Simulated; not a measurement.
**AgNO2: a single-point run**

Aim: a sound single-point run of AgNO2. The structure is shown as the input types it.

Program: an electronic-structure code. Level of theory: density functional or hybrid calculation with the settings of its input, plane waves (as first typed). These are calculated values, not measurements.

1 further run of the same task is left out (it didn't finish).

## 1. The starting structure

It takes space group Imm2 (No. 44, orthorhombic). Conventional cell: a = 3.159 Å, b = 6.336 Å, c = 5.114 Å, α = 90.00°, β = 90.00°, γ = 90.00°. Ag (site symmetry mm2) is surrounded by 1 N at 2.26 Å and 2 O at 2.42 Å. Around N (site symmetry mm2) lie 2 O at 1.25 Å. O (site symmetry m) has 1 N at 1.25 Å as nearest neighbours.

Coordinates:

```cif
data_structure
_symmetry_space_group_name_H-M 'Imm2'
_symmetry_Int_Tables_number 44
_cell_length_a 3.1587
_cell_length_b 6.3364
_cell_length_c 5.1144
_cell_angle_alpha 90.000
_cell_angle_beta 90.000
_cell_angle_gamma 90.000
_cell_volume 102.36
loop_
_atom_site_label
_atom_site_type_symbol
_atom_site_symmetry_multiplicity
_atom_site_Wyckoff_symbol
_atom_site_fract_x
_atom_site_fract_y
_atom_site_fract_z
_atom_site_occupancy
Ag1 Ag 2 a 0.50000 0.50000 0.50128 1
N1 N 2 a 0.50000 0.50000 0.94264 1
O1 O 4 d 0.50000 0.66622 0.07504 1
```

## 2. The calculation

File input.yaml:

```yaml
crystal:
  lattice:
    - [-1.5793669003, 3.1681839006, 2.5572025871]
    - [1.5793669003, -3.1681839006, 2.5572025871]
    - [1.5793669003, 3.1681839006, -2.5572025871]
  atoms:
    - { symbol: Ag, position: [0.0012836441, 0.0012836441, 0.0] }
    - { symbol: "N", position: [0.4426357455, 0.4426357455, 0.0] }
    - { symbol: O, position: [0.7412640235, 0.5750403052, 0.1662237183] }
    - { symbol: O, position: [0.4088165869, 0.5750403052, 0.8337762817] }
kpoints:
  mp_grid: { grid: [4, 4, 4] }
hamiltonian:
  xc: hse06
scf:
  occupations: { method: fixed }
  n_extra_bands: 5
  max_iter: 65
output:
  forces: true
  stress: true
  eigenvalues: true
basis:
  ecutwfc: 160
```

The run is started by

```bash
dft run input.yaml --threads 4 --pin off --max-ram 3686MiB --backend cpu --events-out ev --progress --plain --runs-dir out
```

Q: Will this input give a usable result? If not, why, and what should change?

The run converged and reported no error, with warnings (cutoff below recommended, stress exchange threshold loose, stress scf threshold loose). It gives a pressure of -21 GPa and a largest force of 9.2 eV/Å, which is large.

In the input, basis.ecutwfc is 160. The cutoff lies far under what these potentials need. The potentials' recommended cutoff is 420 eV.

Run again and compare: delete basis.ecutwfc (the default then holds).

Run times: of two timed runs behind this (inputs of 4 atoms), the shorter took 5.6 s of wall time and the longer 16 s, on 4 threads (processor not recorded). Among them: HSE06 single point, 16 s. The program was a development build.
